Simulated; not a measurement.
# Property card for Cu₃Sn

Level of theory: DFT PBEsol, scalar-relativistic, plane waves, PAW.

Settings: cutoff 420 eV, Γ-centred mesh 12×12×12 on the computed 4-atom cell, Gaussian smearing of 0.10 eV; no spin polarisation.

The structure is relaxed at this level of theory with its symmetry kept. Whether it is the stable form of this composition wasn't checked.

The structure is cubic, space group Fm-3m (No. 225). Conventional cell: a = 6.052 Å, b = 6.052 Å, c = 6.052 Å, α = 90.00°, β = 90.00°, γ = 90.00°. Around Cu (site symmetry m-3m) lie 8 Cu at 2.62 Å. Cu (site symmetry -43m) is surrounded by 4 Cu at 2.62 Å and 4 Sn at 2.62 Å. Sn (site symmetry m-3m) has 8 Cu at 2.62 Å as nearest neighbours.

| Property | Result |
| --- | --- |
| Volume per atom | 13.85 Å³ |
| Formation energy from the elements' standard states (uncorrected) | +0.052 eV/atom |
| Kohn–Sham band gap | none (metal) |
| Density of states at the Fermi level | 0.87 states/eV per cell |
| Löwdin character within 0.5 eV of the Fermi level | Sn 5p 43 %, Cu 3d 25 %, Cu 4s 11 %, Sn 5s 7 %, unprojected 14 % |
| Bulk modulus | 130 GPa |
| Its pressure derivative | 5.3 |
| Bader charges (e) | Cu (1 in the cell) -0.01, Cu (2 in the cell) -0.13, Sn (1 in the cell) 0.27 |

Cost: 8 of the runs behind this took 1.9 to 63 s of wall time each (median 12 s), on 1 to 4 threads of Arm Neoverse V2 or Intel Xeon Platinum 8488C (Sapphire Rapids), where recorded. Some hosts were shared with other jobs. The program was a development build.
